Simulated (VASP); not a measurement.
The system is Tb3InN.

```
Tb In N
1.0
     4.81260    0.00000    0.00000
     0.00000    4.81260    0.00000
     0.00000    0.00000    4.81260
Tb In N
3 1 1
Direct
  0.50000 0.00000 0.50000
  0.00000 0.50000 0.50000
  0.50000 0.50000 0.00000
  0.00000 0.00000 0.00000
  0.50000 0.50000 0.50000
```

Base run:

```yaml
Program: VASP 6.6.1
Functional: LDA
Potentials_or_basis: VASP PAW PBE potentials, release 64 (Tb, In_d, N)
Cutoff: 520 eV
k_mesh: 6 × 6 × 6
Occupations: gaussian, width 0.05 eV
Spin: collinear spin, ferromagnetic start
Starting_moments: "[6.0, 6.0, 6.0, 0.0, 0.0] μB"
```

Its results: band gap on the k mesh none (metal or under the smearing width); pressure -5.2 GPa; net moment 17.59 μB per cell; site moments Tb +5.71; In -0.01; N +0.00 μB.

Q: The run is repeated on the same cell with these changes: functional from LDA to PBE; further incar settings from ALGO = Normal; EDIFF = 1e-07 to ALGO = Normal; EDIFF = 1.00e-06; NBANDS = 50. What comes out?

A: Band gap on the k mesh none (metal or under the smearing width); pressure 2.0 GPa; net moment 17.67 μB per cell; site moments Tb +5.73; In -0.02; N -0.02 μB.

Caveats: the magnetic or orbital state may not be the lowest; spin-orbit coupling is left out, which moves the levels of the heavy elements; without U or exact exchange the f levels are misplaced, which can close gaps and shift moments and volumes; the PAW data sets were made with another functional, which shifts forces and pressure a little (some runs); ASE's xc='lda' writes no GGA tag, so the PBE potentials set the functional and the run is PBE (some runs).

Of two timed runs behind this (LDA single point; inputs of 5 atoms), the shorter took 18 min of wall time and the longer 21 min, on one MPI rank of Intel Xeon Platinum 8488C (Sapphire Rapids). The hosts were shared with other jobs, which can slow a run.
